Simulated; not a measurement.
Crystal: AsRu.

```
CELL_PARAMETERS angstrom
5.73150 0.00000 0.00000
0.00000 3.34278 0.00000
0.00000 0.00000 6.36869
ATOMIC_POSITIONS crystal
Ru 0.00543 0.75000 0.20446
Ru 0.99457 0.25000 0.79554
Ru 0.50543 0.75000 0.29554
Ru 0.49457 0.25000 0.70446
As 0.80378 0.75000 0.56990
As 0.19622 0.25000 0.43010
As 0.30378 0.75000 0.93010
As 0.69622 0.25000 0.06990
```

The cell is a database's computed one.

Base run:

```yaml
Program: an electronic-structure code
Functional: PBEsol
Potentials_or_basis: built-in PAW
Cutoff: "420 eV (not typed: the program's choice for these potentials)"
k_mesh: 5 × 8 × 4
Occupations: fermi-dirac, width 0.05 eV
Spin: no spin polarisation
Hubbard_terms: Ru d U = 1 eV
```

Its results: band gap on the k mesh none (metal or under the smearing width); pressure -4.7 GPa; largest force 0.053 eV/Å.

Task: After a change of settings the same cell gave: band gap on the k mesh none (metal or under the smearing width); pressure -5.2 GPa; largest force 0.111 eV/Å. Which change was it?
A. hubbard terms from Ru d U = 1 eV to none; hubbard projectors from ortho-atomic (the default) to none
B. hubbard terms from Ru d U = 1 eV to Ru d U = 8 eV
C. hubbard terms from Ru d U = 1 eV to Ru d U = 2 eV

Result: C.

Caveats: U without spin polarisation on a metal has little footing; the PAW data sets come from PBE, with cores solved anew for the run's functional, which leaves a small shift of forces and pressure; the U is typed as a test and isn't derived for this compound.

Wall times with 8 atoms in the input: PBEsol+U band structure (7 runs), 22 to 30 s each; PBEsol band structure, 25 s. They ran on 4 threads of Arm Neoverse V1. Launch command: `dft run input.yaml --threads 4 --pin off --max-ram 11264MiB --backend cpu --events-out ev --progress --plain --runs-dir out`. This isn't a like-for-like benchmark. The hosts were shared, and the program was a development build.
